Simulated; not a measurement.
# What moves the pressure of LaZn?

```yaml
crystal:
  lattice:
    - [3.75000, 0.00000, 0.00000]
    - [0.00000, 3.75000, 0.00000]
    - [0.00000, 0.00000, 3.75000]
  atoms:
    - { symbol: La, position: [0.50000, 0.50000, 0.50000] }
    - { symbol: Zn, position: [0.00000, 0.00000, 0.00000] }
```

Atom numbers follow the list: La1, Zn2.

The cell is COD entry 9008827, as deposited and not checked against the literature; nothing was relaxed.

Computed with an electronic-structure code, DFT, PBE, all-electron LAPW, scalar-relativistic.

The runs use a Γ-centred 9×9×9 k mesh, Fermi–Dirac smearing of 0.05 eV, basis error target 1 meV/atom, no spin polarisation.

Spin–orbit coupling is off unless a change turns it on.

In this reference run the pressure is 0.7 GPa (positive in compression). Each change below is made alone, on the same k mesh, with fractional coordinates held unless an atom is moved; x, y and z are the Cartesian axes.

Order the changes by the shift of the pressure, most negative first.
A. x and y strained by -4 %, z held
B. volume scaled by 1.02
C. volume scaled by 0.98
D. z strained by +3 % at fixed volume
E. functional lda
F. functional r2scan

E (-4.7 GPa), B (-0.9 GPa), F (-0.4 GPa), D (0.0 GPa), C (+1.0 GPa), A (+4.6 GPa).

Cost: 7 timed runs behind this (inputs of 2 atoms) took 11 to 27 s of wall time each (median 15 s), on one thread of Arm Neoverse V1 or Intel Xeon Platinum 8259CL (Skylake/Cascade Lake), where recorded. Some hosts were shared, and the program was a development build.
